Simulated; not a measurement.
**A run on Ti3C2 that went wrong**

The input below was meant for crystalline Ti3C2, with PBE, plane waves and PAW.

```yaml
crystal:
  lattice:
    - [5.7950458262, 0.0, 0.0]
    - [-2.8975229131, 5.0186569016, 0.0]
    - [0.0, 0.0, 28.5672848026]
  atoms:
    - { symbol: Ti, position: [0.3333333333, 0.6666666667, 0.84387771] }
    - { symbol: Ti, position: [0.6666666667, 0.3333333333, 0.34387771] }
    - { symbol: Ti, position: [0.6666666667, 0.3333333333, 0.15612229] }
    - { symbol: Ti, position: [0.3333333333, 0.6666666667, 0.65612229] }
    - { symbol: Ti, position: [0.0, 0.0, 0.0] }
    - { symbol: Ti, position: [0.0, 0.0, 0.5] }
    - { symbol: C, position: [0.6666666667, 0.3333333333, 0.91410376] }
    - { symbol: C, position: [0.3333333333, 0.6666666667, 0.41410376] }
    - { symbol: C, position: [0.6666666667, 0.3333333333, 0.58589624] }
    - { symbol: C, position: [0.3333333333, 0.6666666667, 0.08589624] }
basis:
  ecutwfc: 420
kpoints:
  mp_grid: { grid: [6, 6, 1] }
hamiltonian:
  xc: pbe
scf:
  occupations: { method: gaussian, width: 0.1 }
  max_iter: 79
output:
  forces: true
  stress: true
  eigenvalues: true
```

Command:

```bash
dft run input.yaml --threads 2 --pin off --max-ram 5120MiB --backend cpu --events-out ev --progress --plain --runs-dir out
```

The program printed (HF is the Harris–Foulkes energy, dr2 the density residual in eV):

```text
band count auto-derived: 69, from the close of a first SCF at 54 (N_el = 88.0; filled up to band 44; 54 by the electrons, moments and atoms)
Pseudopotential: Ti, paw, valence charge 12, recommended cutoff 420 eV (normal)
Pseudopotential: C, paw, valence charge 4, recommended cutoff 420 eV (normal)
Crystal: 10 atoms, lattice volume = 830.832 Å³
Basis set: ecut = 420 eV, 16271 PW (Γ), exchange–correlation on 80×80×384 points (8 copies of the dense FFT grid, shifted against one another)
Bands: 54, of which v1, the nominal top of the filled ones, is band 44 counted from 1 (43 counted from 0)
Symmetry: 24 space group operations
Space group: P63/mmc (ITA 194), of the structure as read, at distance tolerance 9.4e-5 Å
k-points: 7 of 36
Initial density: superposition of atomic densities, corrected by the library's trained network
SCF iter   1: HF=-15942.848610 eV  Δρ=8.65e-2  dr2=2.80e2
SCF iter   2: HF=-16011.153991 eV  Δρ=2.49e-1  dr2=1.39e3  recentre
SCF iter   3: HF=-15943.184652 eV  Δρ=5.54e-2  dr2=8.59e1
SCF iter   4: HF=-15939.499007 eV  Δρ=1.70e-2  dr2=4.71e0
   ...
SCF iter  53: HF=-15939.561071 eV  Δρ=2.98e-6  dr2=1.26e-7
SCF iter  54: HF=-15939.561071 eV  Δρ=2.96e-6  dr2=2.04e-7
SCF iter  55: F=-15939.561071 eV  HF=-15939.561071 eV  Δρ=9.74e-7  dr2=2.09e-8
SCF 1, on 54 bands, converged in 55 iterations: F = -15939.561071 eV; the run's SCF on all bands comes behind
The result of the SCF on 54 bands, without a stress, told ahead of the SCF on all bands, whose result is the run's:
SCF converged after 55 iterations
Free energy (F): -15939.561071 eV
E sigma→0 (E₀):  -15939.338259 eV
Entropy (-TS):   -0.445626 eV (-44.563 meV/atom)
Fermi energy:    -0.993153 eV
--- Forces (eV/Å), atoms counted from 1 ---
  atom   1  Ti    -0.00000000    -0.00000000     1.03818248
  atom   2  Ti    -0.00000000     0.00000000     1.03818248
  atom   3  Ti     0.00000000     0.00000000    -1.03818248
  atom   4  Ti    -0.00000000    -0.00000000    -1.03818248
  atom   5  Ti    -0.00000000     0.00000000     0.00000000
  atom   6  Ti    -0.00000000     0.00000000     0.00000000
  atom   7  C     -0.00000000     0.00000000    -0.38092787
  atom   8  C      0.00000000    -0.00000000    -0.38092787
  atom   9  C      0.00000000     0.00000000     0.38092787
  atom  10  C     -0.00000000    -0.00000000     0.38092787
```

Task: The run converged, but its numbers aren't those of the intended crystal and state. Why?

Result: The fault is lattice vectors in bohr read as angstrom. Every length is 1.89 times too long, so the atoms are nearly free. The cure is the vectors in angstrom.

Mended input, as a difference (which also takes the mesh and iteration limit of the reference run):

```diff
 crystal:
   lattice:
-    - [5.7950458262, 0.0, 0.0]
-    - [-2.8975229131, 5.0186569016, 0.0]
-    - [0.0, 0.0, 28.5672848026]
+    - [3.0666049652, 0.0, 0.0]
+    - [-1.5333024826, 2.6557578032, 0.0]
+    - [0.0, 0.0, 15.11715007]
 kpoints:
-  mp_grid: { grid: [6, 6, 1] }
+  mp_grid: { grid: [12, 12, 4] }
 scf:
-  max_iter: 79
```

The mended run converges, with a pressure of 0.72 GPa, a largest force of 0.039 eV/Å, no gap. The faulty run's energy lay 6.95 eV per atom higher.

Time of the mended run: 22 s on 2 threads of Intel(R) Xeon(R) Processor @ 2.70GHz, with other jobs on the host, peak memory 0.64 GiB.